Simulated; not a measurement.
A plane-wave DFT run (scalar-relativistic PAW potentials unless the input names others): input and command.

```yaml
crystal:
  lattice:
    - [4.1053305968, 0.0, 0.0]
    - [0.0, 4.1053305968, 0.1539498974]
    - [0.0, 0.1539498974, 4.1053305968]
  atoms:
    - { symbol: Sc, position: [0.0, 0.0, 0.0] }
    - { symbol: Al, position: [0.5, 0.0, 0.5] }
    - { symbol: Al, position: [0.0, 0.5, 0.5] }
    - { symbol: Al, position: [0.5, 0.5, 0.0] }
basis:
  ecutwfc: "30 meV"
kpoints:
  mp_grid: { grid: [12, 12, 12] }
hamiltonian:
  xc: pbe
scf:
  occupations: { method: gaussian, width: 0.15 }
  max_iter: 100
output:
  forces: true
  eigenvalues: true
  stress: true
```

```bash
dft run input.yaml --threads 1 --pin off --max-ram 2560MiB --backend cpu --events-out ev --progress --plain --runs-dir out
```

Q: What will the program do with this input?

A: The program refuses it, because of a cutoff in the wrong unit (basis.ecutwfc: 420 → "30 meV"). With the sound run's settings it is accepted.

Abridged log:
```
Error: inconsistent input (basis.ecutwfc, kpoints): the smallest per-k basis holds n_pw = 0 plane waves (k-point 1, counted from 0 among those solved) but the deck needs at least 11 band(s) per channel, and no run solves more bands than the smallest per-k basis has plane waves; raise basis.ecutwfc until the smallest per-k basis, which caps the automatic band count, holds at least 11 plane waves
```